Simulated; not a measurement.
Predict the output of the script below (unnamed code's Python interface).

`drho_lihg3.py`
```python
"""Density difference of LiHg3 against its sublattices."""

import dft
import numpy as np

VECTORS = np.array([
    [4.4273, 0.0, 0.0],
    [0.0, 4.4273, 0.0],
    [0.0, 0.0, 4.4273],
])
SITES = [
    ("Li", (0.0, 0.0, 0.0)),
    ("Hg", (0.0, 0.5, 0.5)),
    ("Hg", (0.5, 0.0, 0.5)),
    ("Hg", (0.5, 0.5, 0.0)),
]


def make_crystal(cell):
    crystal = dft.Crystal(lattice=dft.Lattice.of(cell))
    for symbol, position in SITES:
        crystal = crystal.atom(symbol, position)
    return crystal

# one cutoff and one grid for all runs, so that the fields can be subtracted
def solve(crystal):
    return (
        crystal.calculation()
        .functional(dft.Functional.LDA)
        .occupations("cold", width=50 * dft.meV)
        .basis(460, grid_basis="typed")
        .kpoints(5, 5, 5)
        .density()
        .run(threads=1)
    )


whole = solve(make_crystal(VECTORS))
difference = whole.density().channels[0].density_e_per_ang3.copy()
binding = whole.report["free_energy_ev"]
for element in ["Li", "Hg"]:
    part = dft.Crystal(lattice=dft.Lattice.of(VECTORS))
    for symbol, position in SITES:
        if symbol == element:
            part = part.atom(symbol, position)
    alone = solve(part)
    difference -= alone.density().channels[0].density_e_per_ang3
    binding -= alone.report["free_energy_ev"]
    print(f"{element} sublattice: {alone.report['n_electrons']:g} electrons, {alone.report['n_iterations']} iterations")

voxel = abs(np.linalg.det(VECTORS)) / difference.size
print(f"energy of the crystal less its unpolarised sublattices: {binding / len(SITES):.4f} eV/atom")
print(f"net charge of the difference {difference.sum() * voxel:.5f} e, charge rearranged {0.5 * np.abs(difference).sum() * voxel:.3f} e")
print(f"extremes {difference.min():.4f} and {difference.max():.4f} e/A^3")
for (symbol, position) in SITES:
    index = tuple(int(round(p * n)) % n for p, n in zip(position, difference.shape))
    print(f"  change of the pseudo-density at the grid point nearest {symbol}: {difference[index]:+.4f} e/A^3")
profile = difference.mean(axis=(0, 1))
print("planar mean along the third vector:", np.round(profile[:: max(len(profile) // 12, 1)], 4))
```

`python drho_lihg3.py` gives:
```text
Li sublattice: 3 electrons, 5 iterations
Hg sublattice: 60 electrons, 7 iterations
energy of the crystal less its unpolarised sublattices: -0.5795 eV/atom
net charge of the difference 0.00000 e, charge rearranged 0.294 e
extremes -0.0613 and 0.0116 e/A^3
  change of the pseudo-density at the grid point nearest Li: -0.0168 e/A^3
  change of the pseudo-density at the grid point nearest Hg: -0.0613 e/A^3
  change of the pseudo-density at the grid point nearest Hg: -0.0613 e/A^3
  change of the pseudo-density at the grid point nearest Hg: -0.0613 e/A^3
planar mean along the third vector: [ 0.0018  0.0028  0.0036  0.0036  0.0024 -0.0006 -0.004  -0.0054 -0.0064
 -0.0054 -0.004  -0.0006  0.0024  0.0036  0.0036  0.0028]
```

The mesh is modest for a metal, so energies can be off by several to tens of meV an atom and pressures by half a GPa or more; differences at equal mesh fare better. Spin-orbit coupling, which matters for elements this heavy, is left out. Grid values close to the nuclei reflect the PAW or pseudopotential construction, not the all-electron fields. This cell is a computed structure, which may not be the phase found in nature. Charge moved counts every rearrangement, bonding and polarisation too, and is no transfer between atoms; the bare sublattices are artificial references. Values near the nuclei depend on the potentials. Wall time of the script: 4.1 s on 1 thread of Arm Neoverse V1, on a shared host, peak memory 0.38 GiB.
